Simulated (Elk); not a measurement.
# Deep levels in ErAg₂

```
Er Ag
1.0
    -1.83400    1.83400    4.57950
     1.83400   -1.83400    4.57950
     1.83400    1.83400   -4.57950
Er Ag
1 2
Direct
  0.00000 0.00000 0.00000
  0.33300 0.33300 0.00000
  0.66700 0.66700 0.00000
```

Atoms are numbered in the order listed.

Conventional cell: a = 3.668 Å, b = 3.668 Å, c = 9.159 Å, α = 90.00°, β = 90.00°, γ = 90.00°. Er (atom 1) is surrounded by 10 Ag at 3.01 to 3.05 Å. Ag (atom 2) is surrounded by 5 Ag at 3.01 to 3.06 Å and 5 Er at 3.01 to 3.05 Å.

The geometry is COD entry 1509791, unchecked; take it as a test cell.

Semilocal functionals without a Hubbard term describe localised f shells poorly; where the shell is localised, the real material differs.

Runs of this kind can end on a higher state of the open shell or of the magnetic order, so this needn't be the ground state of the method.

All numbers below come from DFT, PBE, all-electron APW+lo, Dirac cores, scalar-relativistic bands in Elk 11.2.3 with local patches.

Settings: a Γ-centred 11×11×11 k mesh, Fermi–Dirac smearing of 0.0544 eV, R·Kmax = 8 on the mean sphere radius, lmax = 10, spin-polarised from start moments Er1 up, ending with a cell moment of 2.56 μB; no run of a second program bears this one out, and levels, gaps and moments can depend on Elk's basis and start.

Levels are Kohn–Sham eigenvalues in eV below the Fermi level. Cores are solved by the Dirac equation on point nuclei, without Breit or QED terms; the bands are scalar-relativistic. These are initial-state values: measured binding energies are usually larger (except deep s levels of the heaviest atoms), while splittings and shifts carry over better.

Er1 (sphere radius 2.72 bohr, 66.16 e inside): 1s 57308.2, 2s 9621.2, 2p1/2 9163.0, 2p3/2 8246.1, 3s 2155.3, 3p1/2 1954.46, 3p3/2 1761.87, 3d3/2 1418.76, 3d5/2 1376.68, 4s 424.40, 4p1/2 344.14, 4p3/2 300.74, 4d3/2 168.71, 4d5/2 160.81

List the core levels of Ag2.

1s 25313.7, 2s 3724.3, 2p1/2 3460.7, 2p3/2 3285.4, 3s 680.83, 3p1/2 576.00, 3p3/2 545.05, 3d3/2 359.55, 3d5/2 353.31.

What are the spin–orbit splittings of the core shells of Er1?

2p 916.9 eV, 3p 192.6 eV, 3d 42.1 eV, 4p 43.4 eV, 4d 7.9 eV.

Run time: the Elk run behind this (3 atoms in its input) took 14 min of wall time on one thread (processor not recorded).
